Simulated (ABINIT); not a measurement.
Crystal: CrBr2.

```
Br Cr
1.0
     3.74467   -1.83106    0.00000
     3.74467    1.83106    0.00000
    -0.72685    0.00000    6.46595
Br Cr
2 1
Direct
  0.35423 0.35423 0.76677
  0.64577 0.64577 0.23323
  0.00000 0.00000 0.00000
```

The cell is a database's computed one.

* Program: ABINIT 10.8.3 (patched build)
* Task: single point
* Functional: PBEsol
* Potentials or basis: JTH PAW PBE v2.0
* Cutoff: 626 eV
* k mesh: 8 × 8 × 4
* Occupations: fermi-dirac, width 0.05 eV
* Spin: collinear spin, ferromagnetic start
* Starting moments: [0.0, 0.0, 3.0] μB

On this cell: pressure -2.2 GPa; largest force 0.359 eV/Å; net moment 4.00 μB per cell; site moments Br -0.02; Cr +3.45 μB; band gap on the k mesh 0.40 eV, indirect (least direct gap 0.60 eV).

The same run follows on a disturbed copy (atoms moved at random, drawn with an rms of 0.05 Å):

```
CELL_PARAMETERS angstrom
3.74467 -1.83106 0.00000
3.74467 1.83106 0.00000
-0.72685 0.00000 6.46595
ATOMIC_POSITIONS crystal
Br 0.34739 0.34846 0.76629
Br 0.66592 0.64350 0.23111
Cr 0.00809 0.98737 0.99703
```

Problem. What changes?

Solution. The energy moves by +6.0 meV/atom; pressure -2.6 GPa; largest force 0.560 eV/Å; net moment 4.00 μB per cell; site moments Br -0.02; Cr +3.46 μB; band gap on the k mesh 0.34 eV, indirect (least direct gap 0.51 eV).

Forces on the atoms (eV/Å):
```
Br   0.138 -0.152  0.348
Br  -0.233  0.019 -0.509
Cr   0.095  0.133  0.161
```

Stress tensor (GPa, compression positive):
```
-2.18  0.22 -1.02
 0.22 -3.22  0.45
-1.02  0.45 -2.40
```

Caveats: the PAW data sets were made with another functional, which shifts forces and pressure a little; this functional lacks dispersion, which binds the layers, so the pressure and a relaxed spacing across them are unreliable (some runs).

A k mesh can miss the band edges.

Timing: of two timed runs behind this (PBEsol single point; inputs of 3 atoms), the shorter took 3.4 min of wall time and the longer 5.7 min, on 4 MPI ranks of Arm Neoverse V1. Launch command: `mpirun --bind-to none -np 4 abinit run.abi > log 2>&1`. The hosts were shared, so the times are rough.
